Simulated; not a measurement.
Relaxed sheet of GaSe, cell area A = 12.310 Å²:

```xyz
4
Lattice="3.7701 0.0000 0.0000 -1.8851 3.2650 0.0000 0.0000 0.0000 35.5910" Properties=species:S:1:pos:R:3 pbc="T T F"
Se    0.0000    2.1767   15.3916
Ga    1.8851    1.0883   16.5733
Ga    1.8851    1.0883   19.0187
Se    0.0000    2.1767   20.2004
```

Computed with DFT PBE+D3(BJ), scalar-relativistic, plane waves, PAW. Cutoff 420 eV; k points 12×12×1 on the computed 4-atom cell (Γ-centred); Gaussian smearing, width 0.02 eV; no spin polarisation. No periodic images along c.

Under strain along x with y held, atoms relaxed, stress positive in compression; ΔE is the free energy at this smearing, of which the stress is the derivative:

```csv
strain (%),σxx (N/m),σyy (N/m),ΔE (meV/cell),thickness (Å)
-2,1.581,0.353,11.88,4.841
+2,-1.384,-0.331,10.84,4.776
```

Task: Which in-plane elastic constants follow from the stresses?

Result: Central differences over Δε = 0.04 give C11 = 74.1 N/m from the stress along the strain and C12 = 17.1 N/m from the stress across it. The sheet is hexagonal, so C22 = C11: Poisson's ratio is C12/C11 = 0.23, Young's modulus (C11² − C12²)/C11 = 70 N/m and the shear modulus (C11 − C12)/2 = 28.5 N/m.

Task: Do the energies agree?

Result: The second difference [ΔE(−ε) + ΔE(+ε)]/(A·ε²) = (11.88 + 10.84) meV/(12.310 Å² × 0.0004) × 16.02 N/m per eV/Å² = 73.9 N/m should equal C11 = 74.1 N/m; they differ by 0.3 %, so the two routes agree. The stress in compression and in tension differ in size because of the third-order constants.

Task: The unstrained thickness between the outer atoms is 4.809 Å. How does it respond?

Result: d ln t/dε = (4.776 − 4.841)/(4.809 × 0.04) = -0.34: the sheet thins as it is stretched, as its bonds turn towards the plane.

Task: The gap on the k mesh is 2.268 eV at −2 %, 2.050 eV unstrained and 1.820 eV at +2 %. What is its slope?

Result: On the stretched side -115 meV a percent, on the compressed side -109 meV a percent.

The sheet is soft in the plane for a covalently bonded layer, with C11 = 74.1 N/m, because the inclined Ga–Se bonds can take up strain by changing their angles as well as their lengths. The Ga–Ga bonds stand upright and carry little of the in-plane load. With the lateral edges free, the sheet would thin less than it does here, since the accompanying lateral contraction partly offsets the effect of stretching.

The gap falls under tension probably because the conduction-band edge of GaSe has antibonding Ga s–Se p character and drops as the Ga–Se overlap weakens. The similar slopes on the two sides suggest band edges without in-plane orbital degeneracy, as uniaxial strain would split a degenerate edge and put a kink in the gap at zero strain. The semilocal functional most likely underestimates the gap itself, so its response to strain is the safer result. The elastic constants describe small deformations and don't establish the strength of the sheet.

Wall time of the runs with 4 atoms in the input, where recorded: PBE+D3(BJ) cell relaxation (2 runs), 2 to 2.5 min each on 1 to 2 threads; PBE+D3(BJ) relaxation (3 runs), 4.5 to 6 min each on 2 threads. They ran on Arm Neoverse V2 or Intel Xeon at 2.5 GHz (Skylake/Cascade Lake). Launch command of the longest: `dft run input.yaml --threads 2 --pin off --max-ram 5120MiB --backend cpu --events-out ev --progress --plain --runs-dir out`. Each time covers all that its run computed. The hosts were shared, so the times are rough. The program was a development build.
